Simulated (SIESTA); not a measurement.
## BaO2 under changes of volume

One of the cells (16.328 Å³/atom); the others are scaled copies at fixed shape and fractional positions:

```
CELL_PARAMETERS angstrom
-1.90080 1.90080 3.38930
1.90080 -1.90080 3.38930
1.90080 1.90080 -3.38930
ATOMIC_POSITIONS crystal
Ba 0.00000 0.00000 0.00000
O 0.60930 0.60930 0.00000
O 0.39070 0.39070 0.00000
```

| Property | Result |
| --- | --- |
| Program | SIESTA 5.4.2 |
| Functional | LDA |
| Potentials or basis | PseudoDojo 0.4 standard (LDA files) |
| Basis | DZP (energy shift 0.003 Ry; two zetas on semicore shells; d shell added on Ba) |
| Grid cutoff | 800 Ry |
| Energy shift | 0.003 Ry |
| k mesh | 10 × 10 × 10 |
| Occupations | fermi-dirac, width 0.05 eV |
| Spin | no spin polarisation |

```csv
volume (Å³/atom),energy over the lowest point (meV/atom),pressure (GPa),gap on the mesh (eV),largest force (eV/Å)
15.348,?,?,?,?
15.674,0.00,0.9,1.79,0.234
16.001,0.35,-1.2,1.83,0.034
16.328,4.85,-3.1,1.87,0.153
16.654,13.05,-4.9,1.90,0.328
16.981,24.54,-6.4,1.94,0.493
17.307,38.95,-7.7,1.97,0.648
```

What does the run at 15.348 Å³/atom give?

Energy over the lowest point 4.33 meV/atom; pressure 3.4 GPa; gap on the mesh 1.75 eV; largest force 0.448 eV/Å.

Worked out: A Birch-Murnaghan fit of order 3 (a polynomial in V^(-2/3)) to the other rows has its minimum at 15.81 Å³/atom with B0 = V·E''(V) = 105 GPa and B' = 4.6 at fixed shape and positions, which overstates the stiffness. It gives 4.30 meV/atom at 15.348 Å³/atom, against the run's 4.33, and -dE/dV = 3.3 GPa, against 3.4. A straight line through the other rows of the gap, of slope 1.82 eV per unit of ln V (its deformation potential), extrapolates to 1.75 eV, against the run's 1.75.

Energies are extrapolated to zero smearing.

Caveats: this set's barium file shifts pressures by up to 1 GPa against other sets; spin-orbit coupling is left out, which moves the levels of the heavy elements; the basis of atomic orbitals isn't converged, which shifts pressures, moduli and gaps.

A mesh can miss the band edges.

Time and hardware: 7 timed runs behind this (LDA single point; inputs of 3 atoms) took 2.6 to 2.8 min of wall time each (median 2.7 min), on one thread of Intel Xeon at 2.5 GHz (Skylake/Cascade Lake). Launch command of the longest: `siesta BaO2.fdf > BaO2.out 2>&1`. The hosts were shared with other jobs, which can slow a run.
